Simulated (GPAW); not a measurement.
# TiAl (Pm-3m) in GPAW: notebook, part 2 of 3

GPAW 26.7.0. The steps go on from the part before.

## 4. Relaxation of cell and atoms, PBEsol+D3(BJ)

The input, run.py:

```python
from ase import Atoms
from ase.calculators.mixing import SumCalculator
from ase.filters import FrechetCellFilter
from ase.io import write
from ase.optimize import BFGS
from dftd3.ase import DFTD3
from gpaw import GPAW, PW, setup_paths

setup_paths.insert(0, '.')

atoms = Atoms(['Ti', 'Al'],
              cell=[[3.179064, 0.0, 0.0],
                    [0.0, 3.179064, 0.0],
                    [0.0, 0.0, 3.179064]],
              scaled_positions=[[0.0, 0.0, 0.0],
                                [0.5, 0.5, 0.5]],
              pbc=True)

calc = GPAW(mode=PW(600),
            xc='PBEsol',
            kpts={'size': (8, 8, 8), 'gamma': True},
            occupations={'name': 'fermi-dirac', 'width': 0.05},
            nbands=17,
            convergence={'density': 1e-05, 'forces': 0.0001},
            maxiter=150,
            txt='gpaw.txt')
atoms.calc = SumCalculator([calc, DFTD3(method='pbesol', damping='d3bj')])
opt = BFGS(FrechetCellFilter(atoms), trajectory='relax.traj', logfile='-')
done = opt.run(fmax=0.02, steps=60)
calc.write('gs.gpw')
write('result.traj', atoms)
print('Converged:', done)
print('Cell:', atoms.cell.cellpar().round(4))
print('Volume:', round(atoms.get_volume(), 4))
print(atoms.get_scaled_positions().round(5))
```

Potentials or basis: PAW data sets generated in the run's folder for this functional, pw.

Started as:

```console
$ gpaw-setup -f PBEsol Al Ti
$ OMP_NUM_THREADS=1 python run.py
```

gpaw.txt:

```text
__  _  _
 | _ |_)|_||  |
 |__||  | ||/\| - 26.7.0

Input parameters:
  mode=PW(ecut=600.0),
  convergence={'density': 1e-05, 'forces': 0.0001},
  kpts=MonkhorstPack(size=(8, 8, 8), gamma=True),
  maxiter=150,
  nbands=17,
  occupations=Occupations(name='fermi-dirac', width=0.05),
  xc=XC(name='PBEsol')

Diagonalizing LCAO Hamiltonian
Converting LCAO to pw mode
   .-------.
  /|       |
 * |       |
 | |  Al   |
 | .-------.
 |/       /
 Ti------*

Atoms  # Å, Bohr magnetons
|   | symbol |        x |        y |        z |    initial magnetic moments |
|---|--------|----------|----------|----------|-----------------------------|
| 0 |     Ti | 0.000000 | 0.000000 | 0.000000 | ( 0.0000,  0.0000,  0.0000) |
| 1 |     Al | 1.589532 | 1.589532 | 1.589532 | ( 0.0000,  0.0000,  0.0000) |

Unit cell  # Å
| periodic |        x |        y |        z |  lengths |    angles |
|----------|----------|----------|----------|----------|-----------|
|      yes | 3.179064 | 0.000000 | 0.000000 | 3.179064 | 90.000000 |
|      yes | 0.000000 | 3.179064 | 0.000000 | 3.179064 | 90.000000 |
|      yes | 0.000000 | 0.000000 | 3.179064 | 3.179064 | 90.000000 |

Number of symmetries: 48
Symmetry operations  # r_c * U_cc + t_c -> r_c
|    | kind |            matrix            |
|----|------|------------------------------|
|  0 |  E   |  1, 0, 0,  0, 1, 0,  0, 0, 1 |
|  1 |  σ   |  1, 0, 0,  0, 1, 0,  0, 0,-1 |
|  2 |  σ   |  1, 0, 0,  0, 0, 1,  0, 1, 0 |
|  3 |  C4  |  1, 0, 0,  0, 0, 1,  0,-1, 0 |
|  4 |  C4  |  1, 0, 0,  0, 0,-1,  0, 1, 0 |
|  5 |  σ   |  1, 0, 0,  0, 0,-1,  0,-1, 0 |
|  6 |  σ   |  1, 0, 0,  0,-1, 0,  0, 0, 1 |
|  7 |  C2  |  1, 0, 0,  0,-1, 0,  0, 0,-1 |
|  8 |  σ   |  0, 1, 0,  1, 0, 0,  0, 0, 1 |
[... 226 lines left out ...]
No gap
No difference between direct/indirect transitions

Stress tensor  # eV/Ang^3
|        x |        y |        z |
|----------|----------|----------|
| 0.015300 | 0.000000 | 0.000000 |
| 0.000000 | 0.015300 | 0.000000 |
| 0.000000 | 0.000000 | 0.015300 |

Forces  # eV/Ang
|       x |       y |       z |
|---------|---------|---------|
| 0.00000 | 0.00000 | 0.00000 |  # Ti   0
| 0.00000 | 0.00000 | 0.00000 |  # Al   1

Interpolating wave functions to new cell

            Al

       Ti

Atoms  # Å, Bohr magnetons
|   | symbol |        x |        y |         z |    initial magnetic moments |
|---|--------|----------|----------|-----------|-----------------------------|
| 0 |     Ti | 0.000000 | 0.000000 | -0.000000 | ( 0.0000,  0.0000,  0.0000) |
| 1 |     Al | 1.581324 | 1.581324 |  1.581324 | ( 0.0000,  0.0000,  0.0000) |

Unit cell  # Å
| periodic |         x |         y |         z |  lengths |    angles |
|----------|-----------|-----------|-----------|----------|-----------|
|      yes |  3.162648 | -0.000000 | -0.000000 | 3.162648 | 90.000000 |
|      yes | -0.000000 |  3.162648 | -0.000000 | 3.162648 | 90.000000 |
|      yes | -0.000000 | -0.000000 |  3.162648 | 3.162648 | 90.000000 |
[... 239 lines left out ...]
No gap
No difference between direct/indirect transitions

Stress tensor  # eV/Ang^3
|         x |         y |        z |
|-----------|-----------|----------|
|  0.004280 | -0.000000 | 0.000000 |
| -0.000000 |  0.004280 | 0.000000 |
|  0.000000 |  0.000000 | 0.004280 |

Forces  # eV/Ang
|       x |        y |       z |
|---------|----------|---------|
| 0.00000 |  0.00000 | 0.00000 |  # Ti   0
| 0.00000 | -0.00000 | 0.00000 |  # Al   1

Interpolating wave functions to new cell

            Al

       Ti

Atoms  # Å, Bohr magnetons
|   | symbol |        x |         y |         z |    initial magnetic moments |
|---|--------|----------|-----------|-----------|-----------------------------|
| 0 |     Ti | 0.000000 | -0.000000 | -0.000000 | ( 0.0000,  0.0000,  0.0000) |
| 1 |     Al | 1.555029 |  1.555029 |  1.555029 | ( 0.0000,  0.0000,  0.0000) |

Unit cell  # Å
| periodic |         x |         y |         z |  lengths |    angles |
|----------|-----------|-----------|-----------|----------|-----------|
|      yes |  3.110059 |  0.000000 |  0.000000 | 3.110059 | 90.000000 |
|      yes |  0.000000 |  3.110059 | -0.000000 | 3.110059 | 90.000000 |
|      yes | -0.000000 | -0.000000 |  3.110059 | 3.110059 | 90.000000 |
[... 240 lines left out ...]
No gap
No difference between direct/indirect transitions

Stress tensor  # eV/Ang^3
|         x |         y |         z |
|-----------|-----------|-----------|
| -0.036413 |  0.000000 |  0.000000 |
|  0.000000 | -0.036413 | -0.000000 |
|  0.000000 | -0.000000 | -0.036413 |

Forces  # eV/Ang
|       x |        y |        z |
|---------|----------|----------|
| 0.00000 | -0.00000 |  0.00000 |  # Ti   0
| 0.00000 |  0.00000 | -0.00000 |  # Al   1

Interpolating wave functions to new cell

            Al

       Ti

Atoms  # Å, Bohr magnetons
|   | symbol |         x |         y |         z |    initial magnetic moments |
|---|--------|-----------|-----------|-----------|-----------------------------|
| 0 |     Ti | -0.000000 | -0.000000 | -0.000000 | ( 0.0000,  0.0000,  0.0000) |
| 1 |     Al |  1.556689 |  1.556689 |  1.556689 | ( 0.0000,  0.0000,  0.0000) |

Unit cell  # Å
| periodic |         x |         y |         z |  lengths |    angles |
|----------|-----------|-----------|-----------|----------|-----------|
|      yes |  3.113378 | -0.000000 | -0.000000 | 3.113378 | 90.000000 |
|      yes |  0.000000 |  3.113378 | -0.000000 | 3.113378 | 90.000000 |
|      yes | -0.000000 | -0.000000 |  3.113378 | 3.113378 | 90.000000 |
[... 239 lines left out ...]
No gap
No difference between direct/indirect transitions

Stress tensor  # eV/Ang^3
|         x |         y |         z |
|-----------|-----------|-----------|
| -0.033585 |  0.000000 | -0.000000 |
|  0.000000 | -0.033585 | -0.000000 |
| -0.000000 | -0.000000 | -0.033585 |

Forces  # eV/Ang
|        x |        y |       z |
|----------|----------|---------|
| -0.00000 | -0.00000 | 0.00000 |  # Ti   0
|  0.00000 |  0.00000 | 0.00000 |  # Al   1

# Writing to gs.gpw (mode='')
```

stdout:

```text
Step          Energy          fmax
BFGS:    0      -12.732076        0.724811
BFGS:    1      -12.750674        0.553817
BFGS:    2      -12.772991        0.037621
BFGS:    3      -12.773380        0.001739
Converged: True
Cell: [ 3.1134  3.1134  3.1134 90.     90.     90.    ]
Volume: 30.1783
[[0.  0.  0. ]
 [0.5 0.5 0.5]]
```

Run time: 48 s. Hardware: 1 thread of Intel Xeon Platinum 8259CL at 2.50GHz (Skylake/Cascade Lake), shared host; peak memory 0.19 GiB.

What came out:

- Free energy: -12.7840 eV
- Relaxed volume: 15.09 Å³/atom
- Relaxed cell: a = 3.113 Å, b = 3.113 Å, c = 3.113 Å, α = 90.00°, β = 90.00°, γ = 90.00°
- Space group after relaxing (to 0.05 Å): Pm-3m (No. 221)
- Energy gained by relaxing: 20.7 meV/atom
- Ionic steps: 4
- Pressure after relaxing: 0.0 GPa
- Band gap on the k mesh: none (metal or under the smearing width)
- Dispersion energy per atom: -0.504 eV

Step by step:
| step | energy change (eV) | largest force (eV/Å) | pressure (GPa) | volume (Å³) |
| --- | --- | --- | --- | --- |
| 1 | 0.0000 | 0.0000 | -7.23 | 32.13 |
| 2 | -0.0186 | 0.0000 | -5.61 | 31.63 |
| 3 | -0.0409 | 0.0000 | 0.40 | 30.08 |
| 4 | -0.0413 | 0.0000 | -0.02 | 30.18 |

Final structure:
```xyz
2
Lattice="3.1134 0.0000 0.0000 0.0000 3.1134 0.0000 0.0000 0.0000 3.1134" Properties=species:S:1:pos:R:3 pbc="T T T"
Ti    0.0000    0.0000    0.0000
Al    1.5567    1.5567    1.5567
```

Levels at points of the mesh, in eV from the Fermi level:
```csv
k point,band 4,band 5,band 6,band 7,band 8,band 9,band 10,band 11
"(0.00, 0.00, 0.00)",-32.82,-9.53,-1.59,-1.59,1.95,1.95,1.95,4.72
"(0.50, 0.00, 0.00)",-32.80,-6.10,-5.37,-0.61,0.16,0.16,2.18,3.29
"(0.50, 0.50, 0.00)",-32.78,-5.18,-2.11,-2.11,-1.55,0.74,0.74,3.01
"(0.50, 0.50, 0.50)",-32.98,-3.29,-3.29,-3.29,1.01,3.08,3.08,3.09
```

Caveat: the real-space grid changes only in steps as the cell moves; pairwise dispersion overbinds metals, which lowers pressure and volume.

## 5. Relaxation of cell and atoms, PBEsol+D3(BJ)+ATM

run.py: that of step 4 with these lines changed.

```diff
@@ -26,3 +26,3 @@
             txt='gpaw.txt')
-atoms.calc = SumCalculator([calc, DFTD3(method='pbesol', damping='d3bj')])
+atoms.calc = SumCalculator([calc, DFTD3(damping='d3bj', params_tweaks=dict(method='pbesol', atm=True))])
 opt = BFGS(FrechetCellFilter(atoms), trajectory='relax.traj', logfile='-')
```

Started as:

```console
$ gpaw-setup -f PBEsol Al Ti
$ OMP_NUM_THREADS=1 python run.py
```

Run time: 51 s. Hardware: 1 thread of Intel Xeon Platinum 8259CL at 2.50GHz (Skylake/Cascade Lake), shared host; peak memory 0.21 GiB.

It converged, with:

```
Free energy                            : -12.6954 eV
Relaxed volume                         : 15.20 Å³/atom
Relaxed cell                           : a = 3.121 Å, b = 3.121 Å, c = 3.121 Å, α = 90.00°, β = 90.00°, γ = 90.00°
Space group after relaxing (to 0.05 Å) : Pm-3m (No. 221)
Energy gained by relaxing              : 16.0 meV/atom
Ionic steps                            : 4
Pressure after relaxing                : 0.0 GPa
Band gap on the k mesh                 : none (metal or under the smearing width)
Dispersion energy per atom             : -0.456 eV
```

The path:
| step | energy change (eV) | largest force (eV/Å) | pressure (GPa) | volume (Å³) |
| --- | --- | --- | --- | --- |
| 1 | 0.0000 | 0.0000 | -6.45 | 32.13 |
| 2 | -0.0146 | 0.0000 | -4.98 | 31.69 |
| 3 | -0.0317 | 0.0000 | 0.31 | 30.32 |
| 4 | -0.0321 | 0.0000 | -0.01 | 30.39 |

Final structure:
```cif
data_structure
_symmetry_space_group_name_H-M 'P 1'
_symmetry_Int_Tables_number 1
_cell_length_a 3.1208
_cell_length_b 3.1208
_cell_length_c 3.1208
_cell_angle_alpha 90.000
_cell_angle_beta 90.000
_cell_angle_gamma 90.000
_cell_volume 30.39
loop_
_atom_site_label
_atom_site_type_symbol
_atom_site_fract_x
_atom_site_fract_y
_atom_site_fract_z
_atom_site_occupancy
Ti1 Ti 0.00000 0.00000 0.00000 1
Al1 Al 0.50000 0.50000 0.50000 1
```

Levels at points of the mesh, in eV from the Fermi level:
```tsv
k point	band 5	band 6	band 7	band 8	band 9	band 10
(0.00, 0.00, 0.00)	-9.50	-1.57	-1.57	1.93	1.93	1.93
(0.50, 0.00, 0.00)	-6.09	-5.35	-0.60	0.16	0.16	2.16
(0.50, 0.50, 0.00)	-5.16	-2.11	-2.11	-1.54	0.73	0.73
(0.50, 0.50, 0.50)	-3.27	-3.27	-3.27	0.97	3.05	3.05
```

Caveat: the real-space grid changes only in steps as the cell moves; pairwise dispersion overbinds metals, which lowers pressure and volume.

(Continued in part 3 of 3.)
